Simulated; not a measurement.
Runs of the program on Si. It takes space group I4_1/amd (No. 141, tetragonal). The conventional cell has a = 4.743 Å, b = 4.743 Å, c = 2.659 Å, α = 90.00°, β = 90.00°, γ = 90.00°. Si (site symmetry -4m2) is surrounded by 6 Si at 2.46 to 2.66 Å. This isn't the form of Si at room conditions, which is diamond.

| task | level | cell | k mesh | smearing | points for each segment of the path | gap on the mesh (eV) | pressure (GPa) | relaxed volume (Å³/atom) |
| --- | --- | --- | --- | --- | --- | --- | --- | --- |
| relaxation of cell and atoms | revPBE+D3(BJ) | relaxed | 11 × 11 × 11 | fermi-dirac 0.05 eV | - | none | 0.0 | (b) |
| band structure | PBE | as given | 11 × 11 × 11 | fermi-dirac 0.05 eV | 14 | none | 3.2 | - |
| relaxation of cell and atoms | BLYP+D3(BJ) | relaxed | 11 × 11 × 11 | fermi-dirac 0.05 eV | - | none | 0.0 | 14.96 |
| relaxation of cell and atoms | PBE | relaxed | 11 × 11 × 11 | fermi-dirac 0.05 eV | - | none | 0.0 | 15.33 |
| phonons | PBEsol | as given | 8 × 8 × 8 | fermi-dirac 0.05 eV | - | none | - | - |
| relaxation of cell and atoms | LDA | relaxed | 11 × 11 × 11 | fermi-dirac 0.05 eV | - | none | 0.0 | 14.79 |
| single point | PBE | as given | 11 × 11 × 11 | gaussian 0.029 eV | - | none | 3.2 | - |
| relaxation of cell and atoms | BLYP+D4 | relaxed | 11 × 11 × 11 | fermi-dirac 0.05 eV | - | none | 0.0 | (a) |
| relaxation of cell and atoms | PBEsol+D4 | relaxed | 11 × 11 × 11 | fermi-dirac 0.05 eV | - | none | 0.0 | 14.67 |
| band structure | PBEsol | as given | 11 × 11 × 11 | fermi-dirac 0.05 eV | 14 | none | 0.7 | - |
| relaxation of cell and atoms | PBEsol+D3(BJ) | relaxed | 11 × 11 × 11 | fermi-dirac 0.05 eV | - | none | 0.0 | 14.49 |
| single point | PBE | as given | 11 × 11 × 11 | gaussian 0.03 eV | - | none | 3.2 | - |

Alike in all rows: potentials or basis built-in PAW; no spin polarisation; cutoff (eV) 420.

**Question.** Estimate the missing entries.

**Answer.** (a) 15.17; (b) 14.36.

Caveats: the PAW data sets come from PBE, with cores solved anew for the run's functional, which leaves a small shift of forces and pressure (some runs); the plane-wave basis is chosen anew once the cell has moved, so the energies of steps on either side of that aren't comparable (some runs); pairwise dispersion overbinds metals, which lowers pressure and volume (some runs).

A gap of «none» marks a metal or a gap under the smearing width.

Time and hardware: 12 timed runs behind this needed 0.64 to 8.6 s of wall time each (median 6.5 s), on 2 threads of various AMD EPYC, Arm Neoverse and Intel Xeon processors. Of these: PBE single point (2 runs), 0.64 to 0.69 s each; PBE band structure, 1.5 s; PBEsol+D4 cell relaxation, 6.3 s; PBEsol+D3(BJ) cell relaxation, 6.8 s; BLYP+D4 cell relaxation, 7.1 s; PBE cell relaxation, 8.6 s. Launch command: `dft run input.yaml --threads 2 --pin off --max-ram 5632MiB --backend cpu --events-out ev --progress --plain --runs-dir out`. This isn't a like-for-like benchmark. The hosts were shared, so the times are rough. The program was a development build.
